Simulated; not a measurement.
# CoCN (R3m): a series of runs

One crystal, CoCN, is run at these levels: PBEsol+D3(BJ), PBEsol; tasks: relaxation of cell and atoms.

Everything below comes from runs of the program. Logs are shortened: lines on timing, memory, paths and dates and some standing lists are left out, and cuts for length are marked.

## 1. The crystal as given

It takes space group R3m (No. 160, trigonal). The conventional cell has a = 2.804 Å, b = 2.804 Å, c = 10.821 Å, α = 90.00°, β = 90.00°, γ = 120.00°. Co (site symmetry 3m) is surrounded by 3 N at 1.99 Å and 3 C at 2.00 Å. Around N (site symmetry 3m) lie 1 C at 1.27 Å. Around C (site symmetry 3m) lie 1 N at 1.27 Å.

The cell comes from a database or a generator and needn't be the stable form of this composition.

## 2. Relaxation of cell and atoms, PBEsol+D3(BJ), collinear spin, ferromagnetic start

The input, input.yaml:

```yaml
crystal:
  lattice:
    - [1.40198823, 0.809438282, 3.6070378002]
    - [-1.40198823, 0.809438282, 3.6070378002]
    - [0.0, -1.618876564, 3.6070378002]
  atoms:
    - { symbol: Co, position: [0.002505, 0.002505, 0.002505], spin: 2.0 }
    - { symbol: "N", position: [0.561834, 0.561834, 0.561834] }
    - { symbol: C, position: [0.44487767, 0.44487767, 0.44487767] }
hamiltonian:
  xc: pbesol
  pseudopotentials: { kind: paw }
  dispersion: d3bj
magnetization:
  spin_polarized: true
kpoints:
  mp_grid: { grid: [11, 11, 11] }
scf:
  occupations: { method: fermi_dirac, width: 0.05 }
output:
  forces: true
  stress: true
  eigenvalues: true
relax:
  f_tol: 0.01
  max_steps: 40
  cell: { stress_tol: 0.05 }
```

Potentials or basis: built-in PAW.

Run with:

```sh
$ dft run input.yaml --threads 2 --pin off --max-ram 5632MiB --backend cpu --events-out ev --progress --plain --runs-dir out
```

What it wrote:

```text
Warning: RAYON_NUM_THREADS=2 ignored (pool sized by the plan → 2); use --threads N
Engine: dft, x86_64-unknown-linux-gnu
Pseudopotentials: kind: paw
Pseudopotential: Co, paw, valence charge 17, recommended cutoff 420 eV (normal), Co.paw
Pseudopotential: N, paw, valence charge 5, recommended cutoff 420 eV (normal), N.paw
Pseudopotential: C, paw, valence charge 4, recommended cutoff 420 eV (normal), C.paw
Functional definition: PBEsol
  exchange = pbesol_x
  correlation = pbesol_c
Crystal: 3 atoms, lattice volume = 24.560 Å³
Basis set: ecut = 420 eV, 499 PW (Γ), exchange–correlation on 54×54×54 points (8 copies of the dense FFT grid, shifted against one another)
Bands: 18, of which v1, the nominal top of the filled ones, is band 13 counted from 1 (12 counted from 0)
Symmetry: 6 space group operations
Space group: R3m (ITA 160), of the structure as read, at distance tolerance 2.9e-5 Å
Magnetic group: BNS 160.65 (UNI 1295), of the structure as read, at distance tolerance 2.9e-5 Å
k-points: 146 of 1331 (time reversal used)
Non-local potential: Co, projectors of the file, l = 0: 3, l = 1: 2, l = 2: 3, l = 3: 1
Non-local potential: N, projectors of the file, l = 0: 2, l = 1: 2, l = 2: 1
Non-local potential: C, projectors of the file, l = 0: 2, l = 1: 2, l = 2: 1
PAW form: soft (Blöchl's): semilocal exchange-correlation on the pseudo side does not see the compensation charge
PAW frozen core: Co, regenerated for the run's functional, and the local potential with it (the file was generated under x = pbe(κ = 0.804, μ = 0.2195149727645171), c = pbe(β = 0.06672455060314922))
PAW frozen core: N, regenerated for the run's functional, and the local potential with it (the file was generated under x = pbe(κ = 0.804, μ = 0.2195149727645171), c = pbe(β = 0.06672455060314922))
PAW frozen core: C, regenerated for the run's functional, and the local potential with it (the file was generated under x = pbe(κ = 0.804, μ = 0.2195149727645171), c = pbe(β = 0.06672455060314922))
PAW one-centre angular grid: Co, 590 points (default); XC on 64 Gauss nodes
PAW one-centre angular grid: N, 110 points (default); XC on 64 Gauss nodes
PAW one-centre angular grid: C, 110 points (default); XC on 64 Gauss nodes
Initial density: superposition of atomic densities (chi_scale 0.1, normalization cell, long waves kept (reshape's long-wave potential 0.02 eV rms))
Starting moments: Σ|m| = 2 μB on 1 of 3 sites
Initial wavefunctions: pseudopotential atomic-orbital guess
Functional: x = pbesol(κ = 0.804, μ = 0.12345679012345678), c = pbesol(β = 0.046)
SCF iter   1: F=—  HF=-5717.082660 eV  |F-HF|=—  |Δ(HF+E_count)|=         —  Δρ=5.14e-2 (↑4.76e-2 ↓5.14e-2)  dr2=1.67e0  dr2_m=6.40e-2  M=1.811 μB ∫|m|=1.882 μB  β_m=0.30  ethr=3.10e-3  ⟨swp⟩=5.7  Hψ=22370  notcnv=0
Mixer restart at iter 1: flushing history
preconditioner: auto → none  [metal: Δε(μ)=0.005 eV  Ē_g=12.060 eV  σ=0.050 eV  W_gap=0.03  n_scr=8 (ndim 8)  ℏωp=31.8 eV  f_vac=0.000  D(μ)=2.23/eV (n_scr^D=28)  sad-step TF]
SCF iter   2: F=—  HF=-5716.932869 eV  |F-HF|=—  |Δ(HF+E_count)|=   1.50e-1  Δρ=3.79e-2 (↑3.18e-2 ↓3.79e-2)  dr2=9.39e-1  dr2_m=4.62e-2  M=1.730 μB ∫|m|=1.801 μB  β_m=0.51  ethr=3.10e-3  ⟨swp⟩=2.0  Hψ=8791  notcnv=0  defer=10
SCF iter   3: F=—  HF=-5717.565454 eV  |F-HF|=—  |Δ(HF+E_count)|=   6.33e-1  Δρ=3.77e-2 (↑3.77e-2 ↓1.82e-2)  dr2=3.99e-1  dr2_m=4.44e-2  M=1.656 μB ∫|m|=1.740 μB  β_m=0.49  ethr=3.10e-3  ⟨swp⟩=3.1  Hψ=10478  notcnv=0  defer=15
SCF iter   4: F=—  HF=-5717.557448 eV  |F-HF|=—  |Δ(HF+E_count)|=   8.01e-3  Δρ=3.37e-2 (↑2.06e-2 ↓3.37e-2)  dr2=2.24e-1  dr2_m=1.30e-1  M=1.456 μB ∫|m|=1.542 μB  β_m=0.53  ethr=1.53e-3  ⟨swp⟩=2.6  Hψ=10416  notcnv=0  defer=10
SCF iter   5: F=—  HF=-5718.200935 eV  |F-HF|=—  |Δ(HF+E_count)|=         —  Δρ=1.45e-1 (↑1.41e-1 ↓1.45e-1)  dr2=2.63e-2  dr2_m=4.59e0  M=0.115 μB ∫|m|=0.215 μB  β_m=1.00  ethr=8.63e-4  ⟨swp⟩=2.0  Hψ=8620  notcnv=0  defer=10
Mixer restart at iter 5: flushing history
SCF iter   6: F=—  HF=-5717.925749 eV  |F-HF|=—  |Δ(HF+E_count)|=   2.75e-1  Δρ=2.29e-2 (↑9.40e-3 ↓2.29e-2)  dr2=8.47e-2  dr2_m=5.10e-2  M=0.024 μB ∫|m|=0.060 μB  β_m=0.53  ethr=1.92e-4  ⟨swp⟩=2.7  Hψ=10874  notcnv=0  defer=9
SCF iter   7: F=—  HF=-5717.969106 eV  |F-HF|=—  |Δ(HF+E_count)|=   4.34e-2  Δρ=2.16e-2 (↑2.16e-2 ↓5.93e-3)  dr2=1.25e-1  dr2_m=1.72e-2  M=0.017 μB ∫|m|=0.041 μB  β_m=0.46  ethr=1.92e-4  ⟨swp⟩=3.5  Hψ=12447  notcnv=0  defer=4
SCF iter   8: F=—  HF=-5717.941063 eV  |F-HF|=—  |Δ(HF+E_count)|=   2.80e-2  Δρ=1.28e-2 (↑1.86e-3 ↓1.28e-2)  dr2=3.04e-2  dr2_m=9.99e-3  M=0.010 μB ∫|m|=0.028 μB  β_m=0.47  ethr=1.92e-4  ⟨swp⟩=2.9  Hψ=11056  notcnv=0
[... 128 lines left out ...]
SCF iter   2: F=—  HF=-5718.013261 eV  |F-HF|=—  |Δ(HF+E_count)|=   2.93e-7  Δρ=6.80e-6 (↑6.70e-6 ↓6.80e-6)  dr2=3.05e-8  dr2_m=7.08e-13  M=-0.000 μB ∫|m|=0.000 μB  β_m=0.36  ethr=1.38e-10  ⟨swp⟩=2.0  Hψ=9135  notcnv=0
SCF iter   3: F=—  HF=-5718.013261 eV  |F-HF|=—  |Δ(HF+E_count)|=   3.67e-9  Δρ=2.70e-6 (↑2.70e-6 ↓2.63e-6)  dr2=1.43e-9  dr2_m=8.17e-13  M=-0.000 μB ∫|m|=0.000 μB  β_m=0.44  ethr=1.17e-10  ⟨swp⟩=2.7  Hψ=8912  notcnv=0
SCF iter   4: F=—  HF=-5718.013261 eV  |F-HF|=—  |Δ(HF+E_count)|=   1.01e-9  Δρ=5.63e-7 (↑5.62e-7 ↓5.63e-7)  dr2=7.14e-11  dr2_m=1.20e-13  M=-0.000 μB ∫|m|=0.000 μB  β_m=0.47  ethr=5.51e-12  ⟨swp⟩=1.1  Hψ=5286  notcnv=0
SCF iter   5: F=—  HF=-5718.013261 eV  |F-HF|=—  |Δ(HF+E_count)|=  3.29e-10  Δρ=2.70e-7 (↑2.56e-7 ↓2.70e-7)  dr2=5.23e-11  dr2_m=1.81e-14  M=-0.000 μB ∫|m|=0.000 μB  β_m=0.50  ethr=1.00e-12  ⟨swp⟩=2.6  Hψ=7561  notcnv=0
SCF iter   6: F=—  HF=-5718.013261 eV  |F-HF|=—  |Δ(HF+E_count)|=  1.09e-10  Δρ=1.88e-7 (↑1.78e-7 ↓1.88e-7)  dr2=3.09e-11  dr2_m=1.01e-14  M=-0.000 μB ∫|m|=0.000 μB  β_m=0.53  ethr=1.00e-12  ⟨swp⟩=1.0  Hψ=5258  notcnv=0
SCF iter   7: F=—  HF=-5718.013261 eV  |F-HF|=—  |Δ(HF+E_count)|=  9.91e-11  Δρ=8.30e-8 (↑7.94e-8 ↓8.30e-8)  dr2=5.73e-12  dr2_m=8.25e-16  M=-0.000 μB ∫|m|=0.000 μB  β_m=0.63  ethr=1.00e-12  ⟨swp⟩=1.2  Hψ=5570  notcnv=0
SCF iter   8: F=—  HF=-5718.013261 eV  |F-HF|=—  |Δ(HF+E_count)|=  3.18e-11  Δρ=2.02e-7 (↑2.02e-7 ↓2.01e-7)  dr2=3.15e-11  dr2_m=1.21e-17  M=0.000 μB ∫|m|=0.000 μB  β_m=0.78  ethr=1.00e-12  ⟨swp⟩=1.0  Hψ=5256  notcnv=0
SCF iter   9: F=-5718.013261 eV  HF=-5718.013261 eV  |F-HF|=1.82e-12  |Δ(HF+E_count)|=  4.55e-12  Δρ=3.45e-8 (↑3.45e-8 ↓3.42e-8)  dr2=9.60e-13  dr2_m=5.36e-18  M=0.000 μB ∫|m|=0.000 μB  ethr=1.00e-12  ⟨swp⟩=4.0  Hψ=20580  notcnv=0
the starting moments were not kept: the SCF closed with an absolute magnetisation of 2.0e-9 μB, where they sum to 2 μB in size (1 site). That is at most 0.1 of that sum. Measured as dr2_m measures the in/out step, that magnetisation stands 5.1e-18 eV from none, at or under the dr2_threshold of 3.0e-11 eV: it is no larger than a step whose dr2_m would equal this threshold.
SCF 9 converged in 9 iterations: F = -5718.013261 eV  dr2 = 9.60e-13
relax step   9: F+E_penalty+E_count = -5718.01326139 eV  Δ(F+E_penalty+E_count) = +1.701e-4 eV  max|allowed force component| = 3.273e-3 eV/Å  Δτ_max = 0.0000 Å  P = -0.017 GPa  Ω = 23.101 Å³  stress off target by 4.76e-2 GPa  SCF on the basis re-selected at this cell (its energy is not comparable with the rows above)  (9 SCF iters)
basis re-selected at this cell: Δ(F+E_penalty+E_count) = +1.701e-4 eV, ΔP = -0.006 GPa vs the last step (what re-selecting the basis moved, of the pressure what is left beyond the Pulay correction that the steps carried, after the strain that the cell walked since its last selection, with what the two solves' SCF thresholds leave and, on support functions, any second-order correction that the steps lacked; it is no measure of the basis error at this ecutwfc). This SCF's stress stands 4.76e-2 GPa from its target on what of the cell is left free (relax.cell.stress_tol is 5.00e-2 GPa) and its largest allowed force component is 3.27e-3 eV/Å (relax.f_tol is 1.00e-2 eV/Å): within both
SCF converged after 9 iterations
Magnetization: 0.0000 μB (13.0000 up, 13.0000 down)
Absolute magnetization: 0.0000 μB (∫|ρ↑−ρ↓|, with the PAW one-centre terms)
Spin contamination: 0.0000 ħ² per cell (⟨S²⟩ above its minimum at these occupations)
Per-site moments (μB) at R_I (Å): [(1.2817051461413073e-9, 0.8031000067910192), (-1.8765809600395177e-10, 0.5223757637123396), (-1.0041831782246858e-10, 0.5223757637123396)]
Free energy (F): -5718.013261 eV
Harris-Foulkes:  -5718.013261 eV  (|F-HF|=1.82e-12)
Internal energy: -5718.005622 eV  (E = F + TS)
E sigma→0 (E₀):  -5718.009442 eV
Entropy (-TS):   -0.007640 eV (-2.547 meV/atom)
Fermi energy:    14.818163 eV
--- Per-component energies (eV) ---
  E_band       = -266.222078
  E_kinetic    = 675.466456
  E_local      = -3633.479096  (includes V_loc(G=0)·N_el)
  E_nonlocal   = 529.243957
  E_hartree    = 1506.368868
  E_xc         = -264.910823
  E_vxc        = -339.836849  (∫ρ·V_xc dr)
  E_paw        = -1699.065020  (= ΣΔE_a)
  E_vpaw       = -510.354516  (= ΣTr[D̂ρ^β])
  E_aug_tail   = 0.000165  (compensation charges beyond the density's cutoff)
  E_ewald      = -2831.278200
  E_disp       = -0.589548  (pairwise vdW)
  E_core_change = 0.237619  (= ΣΔE_core)
  E_smearing   = -0.007640  (= −TS)
  E_closure    = 0.000000  (closes the sum)
  Σ components = -5718.013261   (vs F -5718.013261, Δ=0.00e0)
--- Forces (eV/Å), atoms counted from 1 ---
  atom   1  Co     0.00000000     0.00000000     0.00107594
  atom   2  N      0.00000000     0.00000000    -0.00327319
  atom   3  C     -0.00000000     0.00000000     0.00219783
  max |Σ_I F_I| component: 5.81e-7 eV/Å
--- Stress (GPa, compression-positive) ---
       -0.002100       0.000000      -0.000000
        0.000000      -0.002100       0.000000
       -0.000000       0.000000      -0.047636
  P = ⅓ Tr σ = -0.0173 GPa (-0.173 kbar)
--- Band table (eV; the first three rows and the last of 292) ---
  k-point 0 ↑: bands = ["-80.2867", "-43.7149", "-43.7149", "-43.6470", "-5.1023", "5.0157", "5.9914", "11.0602", "11.0602", "12.6482", "12.6482", "13.1950", "13.2171", "13.2171", "21.5447", "21.5447", "25.3337", "25.7707"]
  k-point 1 ↑: bands = ["-80.2858", "-43.7234", "-43.7170", "-43.6458", "-4.9788", "4.9952", "6.0882", "10.9686", "10.9712", "11.8704", "12.3630", "13.1870", "13.6860", "13.8125", "21.0550", "21.2586", "25.6096", "26.3879"]
  k-point 2 ↑: bands = ["-80.2834", "-43.7461", "-43.7225", "-43.6425", "-4.6293", "4.9356", "6.3384", "10.0755", "10.5840", "11.5590", "12.3947", "13.2283", "14.3139", "14.3334", "19.9864", "20.4951", "26.2696", "27.4400"]
  k-point 145 ↓: bands = ["-80.2857", "-43.7234", "-43.7170", "-43.6477", "-4.4409", "1.7420", "9.3946", "9.7468", "10.4263", "12.4957", "13.0996", "13.1569", "15.5585", "15.6249", "19.4004", "19.5983", "22.8235", "27.4083"]
--- Relaxed structure (7 steps of the walk, 7 accepted, 2 SCFs on fresh bases) ---
  F+E_penalty+E_count = -5718.01326139 eV   max|allowed force component| = 3.273e-3 eV/Å   (the final SCF, on the basis selected at the relaxed cell)
  cell:  # Å, volume = 23.1009 Å³
    - [1.3661353791189985, 0.7887386288838251, 3.573152678923588]
    - [-1.3661353791189985, 0.7887386288838251, 3.573152678923588]
    - [4.667651432605393e-18, -1.5774772577676501, 3.573152678923588]
  atoms:
    - { symbol: Co, position: [0.0023052421216752314, 0.0023052421216752314, 0.0023052421216752314] }
    - { symbol: N, position: [0.562524254692039, 0.562524254692039, 0.562524254692039] }
    - { symbol: C, position: [0.4443871731862858, 0.4443871731862858, 0.4443871731862858] }
```

Run time: 3.2 min. Hardware: 2 threads of Intel Xeon at 2.50GHz (Skylake/Cascade Lake), shared host; peak memory 0.49 GiB.

Results:

```yaml
Free_energy: -5718.0133 eV
Relaxed_volume: 7.70 Å³/atom
Relaxed_cell: a = 3.906 Å, b = 3.906 Å, c = 3.906 Å, α = 40.95°, β = 40.95°, γ = 40.95°
Space_group_after_relaxing_to_0.05_Å: R3m (No. 160)
Energy_gained_by_relaxing: 23.0 meV/atom
Ionic_steps: 9
Pressure_after_relaxing: 0.0 GPa
Largest_force_after_relaxing: 0.003 eV/Å
Band_gap_on_the_k_mesh: none (metal or under the smearing width)
Net_moment: 0.00 μB per cell
Absolute_moment: 0.00 μB per cell
```

Forces on the atoms (eV/Å):
```
Co   0.000  0.000  0.001
N    0.000  0.000 -0.003
C    0.000  0.000  0.002
```

Step by step:
| step | energy change (eV) | largest force (eV/Å) | volume (Å³) |
| --- | --- | --- | --- |
| 1 | 0.0000 | 0.2860 | 24.56 |
| 2 | -0.0529 | 0.4139 | 23.81 |
| 3 | -0.0735 | 0.1862 | 23.05 |
| 4 | -0.0737 | 0.0871 | 23.12 |
| 5 | -0.0738 | 0.0041 | 23.13 |
| 6 | -0.0738 | 0.0008 | 23.13 |
| 7 | -0.0690 | 0.0009 | 23.13 |
| 8 | -0.0691 | 0.0033 | 23.10 |
| 9 | -0.0690 | 0.0033 | 23.10 |

Final structure:
```
CELL_PARAMETERS angstrom
1.36614 0.78874 3.57315
-1.36614 0.78874 3.57315
0.00000 -1.57748 3.57315
ATOMIC_POSITIONS crystal
Co 0.00231 0.00231 0.00231
N 0.56252 0.56252 0.56252
C 0.44439 0.44439 0.44439
```

Caveat: the starting moments collapsed, and a magnetic state may lie lower; the plane-wave basis is chosen anew once the cell has moved, so the energies of steps on either side of that aren't comparable; the pressure holds a Pulay correction of +0.7 GPa for the finite cutoff; pairwise dispersion overbinds metals, which lowers pressure and volume; the PAW data sets come from PBE, with cores solved anew for the run's functional, which leaves a small shift of forces and pressure; the starting moments weren't kept.

## 3. Relaxation of cell and atoms, PBEsol, collinear spin, ferromagnetic start

input.yaml, as its differences from that of step 2:

```diff
@@ -12,3 +12,2 @@
   pseudopotentials: { kind: paw }
-  dispersion: d3bj
 magnetization:
```

Potentials or basis: built-in PAW.

Run with:

```sh
$ dft run input.yaml --threads 2 --pin off --max-ram 5632MiB --backend cpu --events-out ev --progress --plain --runs-dir out
```

It took 3 min on 2 threads of Intel Xeon at 2.50GHz (Skylake/Cascade Lake), shared host; peak memory 0.49 GiB.

The run converged. Its results:

```
Free energy                            : -5717.4283 eV
Relaxed volume                         : 7.82 Å³/atom
Relaxed cell                           : a = 3.916 Å, b = 3.916 Å, c = 3.916 Å, α = 41.13°, β = 41.13°, γ = 41.13°
Space group after relaxing (to 0.05 Å) : R3m (No. 160)
Energy gained by relaxing              : 12.8 meV/atom
Ionic steps                            : 8
Pressure after relaxing                : 0.0 GPa
Band gap on the k mesh                 : none (metal or under the smearing width)
Net moment                             : 0.00 μB per cell
Absolute moment                        : 0.00 μB per cell
```

Step by step:
```
step  energy change (eV)  largest force (eV/Å)  volume (Å³)
   1              0.0000                0.2844        24.56
   2             -0.0296                0.3488        24.00
   3             -0.0421                0.1642        23.44
   4             -0.0423                0.0709        23.47
   5             -0.0423                0.0019        23.48
   6             -0.0385                0.0018        23.48
   7             -0.0386                0.0005        23.46
   8             -0.0385                0.0005        23.46
```

Final structure:
```yaml
crystal:
  lattice:
    - [1.37552, 0.79416, 3.57933]
    - [-1.37552, 0.79416, 3.57933]
    - [0.00000, -1.58832, 3.57933]
  atoms:
    - { symbol: Co, position: [0.00230, 0.00230, 0.00230] }
    - { symbol: N, position: [0.56249, 0.56249, 0.56249] }
    - { symbol: C, position: [0.44443, 0.44443, 0.44443] }
```

Levels at points of the mesh, in eV from the Fermi level:
Spin up:
| k point | band 10 | band 11 | band 12 | band 13 | band 14 | band 15 | band 16 | band 17 |
| --- | --- | --- | --- | --- | --- | --- | --- | --- |
| (0.00, 0.00, 0.00) | -2.18 | -2.18 | -1.57 | -1.56 | -1.56 | 6.65 | 6.65 | 10.39 |
Spin down:
| k point | band 9 | band 10 | band 11 | band 12 | band 13 | band 14 | band 15 | band 16 | band 17 | band 18 |
| --- | --- | --- | --- | --- | --- | --- | --- | --- | --- | --- |
| (0.00, 0.00, 0.00) | -3.69 | -2.18 | -2.18 | -1.57 | -1.56 | -1.56 | 6.65 | 6.65 | 10.39 | 10.89 |

Caveat: the starting moments collapsed, and a magnetic state may lie lower; the plane-wave basis is chosen anew once the cell has moved, so the energies of steps on either side of that aren't comparable; the pressure holds a Pulay correction of +0.7 GPa for the finite cutoff; the PAW data sets come from PBE, with cores solved anew for the run's functional, which leaves a small shift of forces and pressure; the starting moments weren't kept.
